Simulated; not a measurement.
Below is a relaxed structure of CrB. The cell was found from a structure generator's guess, not taken from experiment.

Computed with DFT PBE, scalar-relativistic, plane waves, PAW. Cutoff 420 eV, Γ-centred mesh, Gaussian smearing, no spin polarisation.

```
CELL_PARAMETERS angstrom
0.00000 2.07978 2.07978
2.07978 0.00000 2.07978
2.07978 2.07978 0.00000
ATOMIC_POSITIONS crystal
Cr 0.00000 0.00000 0.00000
B 0.50000 0.50000 0.50000
```

The zero of energy is the elements' standard structures at the same level; no fitted shifts are applied.

Problem. What space group does it have?

Solution. Fm-3m (No. 225), the rock salt type. Conventional cell: a = 4.160 Å. Around Cr lie 6 B at 2.08 Å; B has 6 Cr at 2.08 Å.

Problem. What is its formation energy per atom?

Solution. −0.07 eV/atom.

Problem. Is it a metal?

Solution. Yes, bands cross the Fermi level on the 22×22×22 mesh.

The last run used a 22×22×22 mesh for its 2-atom cell and Gaussian smearing of 0.10 eV. Trial moments died out on the coarse mesh, so the last step has no spin; another magnetic start might hold. A structure relaxed within its symmetry needn't be a true minimum. Another cell of CrB relaxed alike, in Cmcm (a cell as deposited in COD), lies 0.46 eV/atom lower, so this cell isn't the stable form at this level.

Wall times, where recorded: PBE single point (2 atoms), 9.5 s; PBE cell relaxation (3 runs, 2 to 4 atoms), 31 s to 5.6 min each. They ran on one thread of Intel Xeon at 2.5 GHz (Skylake/Cascade Lake). This isn't a like-for-like benchmark. The hosts were shared with other jobs. The program was a development build.
